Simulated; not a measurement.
Ba₂ZnN₂, space group I4/mmm, a scan of the Hubbard U

With the program's Python interface.

Typed at the interpreter:
```pycon
>>> import dft as az
>>> import numpy as np
>>> def count_gap(report):
...     # lowest empty less highest filled band, counting bands; zero where they overlap
...     return max(report.get("gap_by_band_count_ev") or 0.0, 0.0)
...
>>> lattice = az.Lattice.of(
...     (-2.076, 2.076, 6.5275),
...     (2.076, -2.076, 6.5275),
...     (2.076, 2.076, -6.5275),
... )
>>> sites = [
...     ("Ba", (0.3443, 0.3443, 0.0)),
...     ("Ba", (0.6557, 0.6557, 0.0)),
...     ("Zn", (0.0, 0.0, 0.0)),
...     ("N", (0.1411, 0.1411, 0.0)),
...     ("N", (0.8589, 0.8589, 0.0)),
... ]
>>> crystal = az.Crystal(lattice=lattice)
>>> for symbol, position in sites:
...     crystal = crystal.atom(symbol, position)
...
>>> crystal.resolved().tree()["lattice"]
((-2.076, 2.076, 6.5275), (2.076, -2.076, 6.5275), (2.076, 2.076, -6.5275))
>>> model = (
...     crystal.calculation()
...     .scf(lower_state_search="light")
...     .functional(az.Functional.PBESOL)
...     .kpoints(6)
...     .occupations("Fixed")  # no smearing
...     .band_table()  # levels at the mesh points
... )
>>> rows = []
>>> for u in [2.0, 4.0, 6.0, 8.0]:
...     r = model.hubbard("Zn", "d", u_eff=u, projectors="atomic").run(threads=1, backend="cpu").report
...     shell = r["hubbard"]["n_scf"]
...     rows.append((u, count_gap(r), sum(shell) / len(shell), r["n_iterations"]))
...
DeckWarning: basis.ecutwfc = 420 eV, auto-derived from the records' recommended cutoffs: set by Ba (normal level)
>>> for row in rows:
...     print("; ".join(f"{name} = {round(v, 4) if isinstance(v, float) else v}" for name, v in zip(["U_eff eV", "gap by band count eV", "Zn d occupation (projector)", "iterations"], row)))
...
U_eff eV = 2.0; gap by band count eV = 0.4928; Zn d occupation (projector) = 9.9494; iterations = 10
U_eff eV = 4.0; gap by band count eV = 0.4987; Zn d occupation (projector) = 9.9559; iterations = 10
U_eff eV = 6.0; gap by band count eV = 0.5035; Zn d occupation (projector) = 9.9614; iterations = 10
U_eff eV = 8.0; gap by band count eV = 0.5075; Zn d occupation (projector) = 9.9661; iterations = 11
```

From U = 2 to 8 eV the gap on the mesh goes from 0.49 eV to 0.51 eV.

Notes:
- Semilocal gaps usually lie well under measured ones.
- U, its shell and the double counting are chosen to explore, and aren't derived for this compound.
- Under fixed occupations the level called the Fermi level is the highest filled one on the SCF mesh; off the mesh a filled band can lie a little above it.
- A Hubbard U without spin forces both spins into the same orbitals, which can open a gap or pick a state that a spin-polarised run wouldn't.
- The structure is a deposited one; some such entries were measured under pressure or heat, so a shift against it needn't be the functional's error alone.
- Levels are Kohn-Sham eigenvalues on this mesh, without spin-orbit coupling.
- Warnings are shown shortened and without file and line.
- Shell occupations and the effect of U depend on the projectors; a run with no .spin step is spin-unpolarised, and each U may end in a state that isn't the lowest.
- It ran for 32 s on 1 thread of Arm Neoverse V1, on a shared host, peak memory 0.48 GiB.
